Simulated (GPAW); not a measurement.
Hf:

```
Hf
1.0
     3.19670    0.00000    0.00000
    -1.59835    2.76842    0.00000
     0.00000    0.00000    5.05780
Hf
2
Direct
  0.66667 0.33333 0.75000
  0.33333 0.66667 0.25000
```

- Program: GPAW 26.7.0
- Task: relaxation of cell and atoms
- Functional: PBEsol
- Dispersion: D4
- Potentials or basis: PAW data sets generated in the run's folder for this functional
- Cutoff: 600 eV
- Basis: pw
- k mesh: 8 × 8 × 5
- Occupations: fermi-dirac, width 0.05 eV
- Spin: no spin polarisation

At the start: pressure -4.1 GPa; volume 22.38 Å³/atom.

Q: Where does the relaxation end?

A: Over 3 steps the energy falls by 10.4 meV/atom and the volume is 21.55 Å³/atom (-3.7 %); space group P6_3/mmc (No. 194, to 0.05 Å).

The path:
| step | energy change (eV) | largest force (eV/Å) | pressure (GPa) | volume (Å³) |
| --- | --- | --- | --- | --- |
| 1 | 0.0000 | 0.0000 | -4.12 | 44.76 |
| 2 | -0.0116 | 0.0000 | -2.81 | 44.21 |
| 3 | -0.0209 | 0.0000 | 0.09 | 43.09 |

Final structure:
```cif
data_structure
_symmetry_space_group_name_H-M 'P 1'
_symmetry_Int_Tables_number 1
_cell_length_a 3.1575
_cell_length_b 3.1575
_cell_length_c 4.9911
_cell_angle_alpha 90.000
_cell_angle_beta 90.000
_cell_angle_gamma 120.000
_cell_volume 43.09
loop_
_atom_site_label
_atom_site_type_symbol
_atom_site_fract_x
_atom_site_fract_y
_atom_site_fract_z
_atom_site_occupancy
Hf1 Hf 0.66667 0.33333 0.75000 1
Hf2 Hf 0.33333 0.66667 0.25000 1
```

Caveat: the real-space grid changes only in steps as the cell moves; pairwise dispersion overbinds metals, which lowers pressure and volume.

Run time: the PBEsol+D4 cell relaxation behind this (2 atoms in its input) took 72 s of wall time on one thread of Arm Neoverse V1. The host was shared with other jobs, which can slow a run.
